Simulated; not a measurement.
Here is a calculation.

input.yaml

```yaml
crystal:
  lattice:
    - [3.18, 0.0, 0.0]
    - [0.0, 3.18, 0.0]
    - [0.0, 0.0, 3.18]
  atoms:
    - { symbol: Pd, position: [0.0, 0.0, 0.0] }
    - { symbol: Ti, position: [0.5, 0.5, 0.5] }
hamiltonian:
  xc: pbe
  pseudopotentials: { kind: paw }
kpoints:
  mp_grid: { grid: [8, 8, 8] }
scf:
  occupations: { method: gaussian, width: 0.015 }
output:
  forces: true
  stress: true
  eigenvalues: true
```

Potentials or basis: built-in PAW.

The run is started by

```bash
$ dft run input.yaml --threads 2 --pin off --max-ram 5632MiB --backend cpu --events-out ev --progress --plain --runs-dir out
```

Predict the pressure.

-0.4 GPa.

Predict the band gap on the k mesh.

none (metal or under the smearing width).

A run of the PBE single point behind this (2 atoms in its input) took 0.29 s of wall time on 2 threads of AMD EPYC 9R45 (Zen 5), with a peak memory of 0.37 GiB. The host was shared, so the time is rough. The program was a development build.
